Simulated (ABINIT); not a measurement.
The system is PIr2.

```
CELL_PARAMETERS angstrom
0.00000 2.76750 2.76750
2.76750 0.00000 2.76750
2.76750 2.76750 0.00000
ATOMIC_POSITIONS crystal
Ir 0.75000 0.75000 0.75000
Ir 0.25000 0.25000 0.25000
P 0.00000 0.00000 0.00000
```

Base run:

* Program: ABINIT 10.8.3 (patched build)
* Functional: PBE
* Potentials or basis: JTH PAW PBE v2.0
* Cutoff: 544 eV
* k mesh: 8 × 8 × 8
* Occupations: fermi-dirac, width 0.05 eV
* Spin: no spin polarisation

Its results: band gap on the k mesh none (metal or under the smearing width); pressure 8.3 GPa.

Question: The run is repeated on the same cell with these changes: functional from PBE to WC. What comes out?

Answer: Band gap on the k mesh none (metal or under the smearing width); pressure 2.4 GPa.

WC binds more tightly than PBE, so the same cell stands under less pressure.

Caveats: the PAW data sets were made with another functional, which shifts forces and pressure a little (some runs); spin-orbit coupling is left out, which moves the levels of the heavy elements (some runs).

Wall-clock times with 3 atoms in the input: PBE single point, 37 s; WC band structure, 2.6 min. They ran on one thread of Arm Neoverse V1. Launch command: `abinit run.abi > log 2>&1`. This isn't a like-for-like benchmark. The hosts were shared, so the times are rough.
